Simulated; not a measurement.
Input and command of a calculation (plane waves; scalar-relativistic PAW potentials unless the input names others):

```yaml
crystal:
  lattice:
    - [5.9269110611, 0.0, 0.0]
    - [-2.9634555306, 5.2963438091, 0.0]
    - [0.0, 0.0, 31.7708374714]
  atoms:
    - { symbol: Cl, position: [0.3463062822, 0.3491032971, 0.4542954206] }
    - { symbol: Cl, position: [-0.0027970149, 0.6508967029, 0.4542954206] }
    - { symbol: Cl, position: [0.6596450312, 0.0, 0.4589405346] }
    - { symbol: Ti, position: [0.3265256842, 0.6483944695, 0.5], spin: 0.81 }
    - { symbol: Ti, position: [0.6781312147, 0.3516055305, 0.5], spin: 0.81 }
    - { symbol: Cl, position: [0.3450118677, 0.0, 0.5410594654] }
    - { symbol: Cl, position: [0.0074539139, 0.3491032971, 0.5457045794] }
    - { symbol: Cl, position: [0.6583506167, 0.6508967029, 0.5457045794] }
  periodic: [true, true, false]
basis:
  ecutwfc: 420
kpoints:
  mp_grid: { grid: [8, 8, 1] }
hamiltonian:
  xc: pbe
  dispersion: d3bj
scf:
  occupations: { method: gaussian, width: 0.1 }
  algorithm: direct_min
  initial_density: { chi_scale: 0.1 }
output:
  forces: true
  eigenvalues: true
  stress: true
magnetization:
  spin_polarized: true
```

```bash
dft run input.yaml --threads 4 --pin off --max-ram 10240MiB --backend cpu --events-out ev --progress --plain --runs-dir out
```

Abridged log:
```
Basis set: ecut = 420 eV, 19483 PW (Γ), exchange–correlation on 80×90×432 points (8 copies of the dense FFT grid, shifted against one another)
Bands: 42, of which v1, the nominal top of the filled ones, is band 33 counted from 1 (32 counted from 0)
Symmetry: 4 space group operations
k-points: 21 of 64
SCF iter   1: F=—  HF=-11494.470202 eV  |F-HF|=—  |Δ(HF+E_count)|=         —  Δρ=2.19e-2 (↑2.19e-2 ↓1.37e-2) dr2=3.13e1  dr2_m=2.76e-1  M=2.000 μB ∫|m|=2.443 μB  β_m=0.30  ethr=4.70e-2  ⟨swp⟩=2.0  Hψ=8424  notcnv=0
Mixer restart at iter 1: flushing history
spin=Collinear: LDOS preconditioning applied to the charge; magnetization (m = ρ↑ − ρ↓) channel mixes plain (no charge-response kernel on spin).
SCF iter   2: F=—  HF=-11491.406904 eV  |F-HF|=—  |Δ(HF+E_count)|=    3.06e0  Δρ=1.37e-2 (↑1.37e-2 ↓8.82e-3) dr2=1.11e1  dr2_m=1.04e-1  M=2.000 μB ∫|m|=2.311 μB  β_m=0.49  ethr=4.70e-2  ⟨swp⟩=2.0  Hψ=3528  notcnv=0
SCF iter   3: F=—  HF=-11490.610565 eV  |F-HF|=—  |Δ(HF+E_count)|=   7.96e-1  Δρ=3.60e-3 (↑3.39e-3 ↓3.60e-3) dr2=4.66e-1  dr2_m=1.37e-2  M=2.000 μB ∫|m|=2.182 μB  ethr=6.53e-4  ⟨swp⟩=4.0  Hψ=8757  notcnv=0
Mixer restart at iter 3: flushing history
SCF iter   4: F=—  HF=-11490.792295 eV  |F-HF|=—  |Δ(HF+E_count)|=   1.82e-1  Δρ=3.20e-3 (↑3.20e-3 ↓2.47e-3) dr2=4.60e-1  dr2_m=3.64e-3  M=2.000 μB ∫|m|=2.166 μB  ethr=6.53e-4  ⟨swp⟩=5.0  Hψ=5912  notcnv=0
SCF iter   5: F=—  HF=-11490.628059 eV  |F-HF|=—  |Δ(HF+E_count)|=   1.64e-1  Δρ=4.18e-4 (↑4.18e-4 ↓3.25e-4) dr2=6.76e-3  dr2_m=2.21e-4  M=2.000 μB ∫|m|=2.177 μB  ethr=6.53e-4  ⟨swp⟩=3.6  Hψ=3948  notcnv=0
Mixer restart at iter 5: flushing history
SCF iter   6: F=—  HF=-11490.626569 eV  |F-HF|=—  |Δ(HF+E_count)|=   1.49e-3  Δρ=5.22e-5 (↑5.22e-5 ↓4.16e-5) dr2=7.63e-5  dr2_m=5.39e-6  M=2.000 μB ∫|m|=2.182 μB  ethr=1.02e-5  ⟨swp⟩=3.5  Hψ=3469  notcnv=0
Mixer restart at iter 6: flushing history
SCF iter   7: F=—  HF=-11490.626609 eV  |F-HF|=—  |Δ(HF+E_count)|=   4.04e-5  Δρ=3.52e-5 (↑3.52e-5 ↓2.43e-5) dr2=3.85e-5  dr2_m=1.34e-6  M=2.000 μB ∫|m|=2.184 μB  ethr=1.16e-7  ⟨swp⟩=4.5  Hψ=5550  notcnv=0
SCF iter   8: F=—  HF=-11490.626601 eV  |F-HF|=—  |Δ(HF+E_count)|=   7.57e-6  Δρ=1.38e-5 (↑1.38e-5 ↓1.27e-5) dr2=1.12e-5  dr2_m=1.18e-7  M=2.000 μB ∫|m|=2.185 μB  ethr=5.84e-8  ⟨swp⟩=3.4  Hψ=4104  notcnv=0
SCF iter   9: F=—  HF=-11490.626598 eV  |F-HF|=—  |Δ(HF+E_count)|=   3.07e-6  Δρ=4.56e-6 (↑4.56e-6 ↓3.34e-6) dr2=1.11e-6  dr2_m=2.37e-8  M=2.000 μB ∫|m|=2.185 μB  ethr=1.70e-8  ⟨swp⟩=2.5  Hψ=3236  notcnv=0
Mixer restart at iter 9: flushing history
SCF iter  10: F=—  HF=-11490.626598 eV  |F-HF|=—  |Δ(HF+E_count)|=   1.73e-7  Δρ=7.47e-7 (↑7.47e-7 ↓3.75e-7) dr2=6.65e-9  dr2_m=1.70e-9  M=2.000 μB ∫|m|=2.185 μB  β_m=0.49  ethr=1.69e-9  ⟨swp⟩=2.9  Hψ=3278  notcnv=0
SCF iter  11: F=-11490.626598 eV  HF=-11490.626598 eV  |F-HF|=4.78e-9  |Δ(HF+E_count)|=   1.18e-8  Δρ=5.38e-7 (↑5.38e-7 ↓4.93e-7) dr2=1.72e-9  dr2_m=1.95e-9  M=2.000 μB ∫|m|=2.185 μB  ethr=1.01e-11  ⟨swp⟩=5.0  Hψ=6117  notcnv=0
SCF 1 converged in 11 iterations: F = -11490.626598 eV  dr2 = 1.72e-9
  Residual-converged pass: ⟨swp⟩=1.2  Hψ=1777  notcnv=0  max |occ|·‖R‖ = 6.6e-6 eV (tolerance 6.7e-6 eV) dr2=1.72e-9  dr2_m=1.95e-9  dr2_onsite=3.70e-10  max |Δocc| = 1.0e-10
SCF converged after 11 iterations
Magnetization: 2.0000 μB (34.0000 up, 32.0000 down)
Absolute magnetization: 2.1822 μB (∫|ρ↑−ρ↓|, with the PAW one-centre terms)
Spin contamination: 0.0122 ħ² per cell (⟨S²⟩ above its minimum at these occupations)
Per-site moments (μB) at R_I (Å): [(0.00257592, 0.97872766), (0.00257592, 0.97872766), (-0.00061593, 1.01368912), (0.74588688, 0.97872766), (0.74588688, 0.97872766), (-0.00061593, 1.01368912), (0.00257592, 0.97872766), (0.00257592, 0.97872766)]
Free energy (F): -11490.626598 eV
Harris-Foulkes:  -11490.626598 eV  (|F-HF|=4.78e-9)
Internal energy: -11490.618692 eV  (E = F + TS)
E sigma→0 (E₀):  -11490.622645 eV
Entropy (-TS):   -0.007906 eV (-0.988 meV/atom)
Fermi energy:    -5.178691 eV
  E_disp       = -1.442416  (pairwise vdW)
--- Forces (eV/Å), atoms counted from 1 ---
  atom   1  Cl    -0.00290528     0.00201571     0.00037584
  atom   2  Cl    -0.00290528    -0.00201571     0.00037584
  atom   3  Cl     0.00031787     0.00000000    -0.00006698
  atom   4  Ti     0.00000000    -0.00275037     0.00000000
  atom   5  Ti     0.00000000     0.00275037     0.00000000
  atom   6  Cl    -0.00031787     0.00000000     0.00006698
  atom   7  Cl     0.00290528     0.00201571    -0.00037584
  atom   8  Cl     0.00290528    -0.00201571    -0.00037584
--- 2D stress c σ (N/m, compression-positive) ---
       -0.143229       0.000000       0.000000
        0.000000      -0.696522       0.000000
        0.000000       0.000000       0.000000
  P = ½ c Tr σ = -0.4199 N/m
```

Apart from outputs, empty bands and the relaxation, which only the reference makes, the input differs from a reference run on usual settings in scf.algorithm: not typed → "direct_min"; scf.initial_density.chi_scale: not typed → 0.1. The reference, at the same geometry, ended its own course with largest force 0.004 eV/Å, no gap on the mesh. This run converged in 11 SCF iterations with an energy at zero smearing within 0.01 meV/atom of the reference's, largest force 0.004 eV/Å, no gap on the mesh.

It took 3.7 min on 4 threads of AMD EPYC 7R43 64-Core Processor (Zen 3) (shared host), peak memory 3.9 GiB.